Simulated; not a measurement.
The cell is SrLaGaO4 (I4mm) from a database structure; cell and atoms were relaxed with r2SCAN. It is tetragonal, I4mm (No. 107); a = 3.849 Å, c = 12.573 Å in the conventional setting, 13.30 Å³ an atom. Sr is surrounded by 9 O at 2.43–2.74 Å; La is surrounded by 9 O at 2.39–2.74 Å; Ga is surrounded by 6 O at 1.93–2.16 Å; O is surrounded by 2 Ga at 1.93 Å and 2 La at 2.58 Å and 2 Sr at 2.67 Å; O is surrounded by 1 Ga at 2.16 Å and 1 Sr at 2.43 Å and 4 La at 2.74 Å; O is surrounded by 1 Ga at 2.03 Å and 1 La at 2.39 Å and 4 Sr at 2.74 Å.

```
Sr La Ga O
1.0
    -1.92444    1.92444    6.28634
     1.92444   -1.92444    6.28634
     1.92444    1.92444   -6.28634
Sr La Ga O
1 1 1 4
Direct
  0.64190 0.64190 0.00000
  0.35831 0.35831 0.00000
  0.00660 0.00660 0.00000
  0.99499 0.49499 0.50000
  0.49499 0.99499 0.50000
  0.83512 0.83512 0.00000
  0.16808 0.16808 0.00000
```

The questions ask for values computed with an electronic-structure code on this geometry. Non-magnetic throughout; all numbers are computed.

Problem. What gap does PBE give, and where are the band edges?

Solution. PBE gives an indirect gap of 3.30 eV, from S₀–Γ (0.50 of the way from S₀) to M; the least direct gap is 3.53 eV at M.

Problem. How does the gap change from PBE to PBE+SOC (10×10×10)?

Solution. The PBE+SOC gap is indirect, 3.28 eV (S₀–Γ (0.54 of the way from S₀) to M), below the direct gap of 3.48 eV at M. The gap differs by -0.03 eV from PBE's.

Problem. How does the gap change from PBE to r2SCAN (10×10×10)?

Solution. The r2SCAN gap is indirect, 3.75 eV (S₀–Γ (0.54 of the way from S₀) to M), below the direct gap of 3.98 eV at M. The gap differs by +0.44 eV from PBE's.

Only the levels marked +SOC include spin-orbit coupling.

Where an edge lies off the special points, it is a point of the mesh or the k point where a search put PBE's edge or least direct gap, reused for the other functionals, whose own edges may lie a little apart; PBE's own value is read along its path and can be a few hundredths of an eV high.

Cost: 5 timed runs behind this (inputs of 7 atoms) took 17 to 89 s of wall time each (median 51 s), on 4 threads of Arm Neoverse V2. Of these: PBE band structure, 17 s; r2SCAN single point, 23 s; PBE relaxation, 51 s; r2SCAN relaxation, 89 s. Launch command: `dft run input.yaml --threads 4 --pin off --max-ram 5529MiB --backend cpu --events-out ev --progress --plain --runs-dir out`. The times give a sense of scale, and aren't a controlled comparison. The hosts were shared, so the times are rough. The program was a development build.
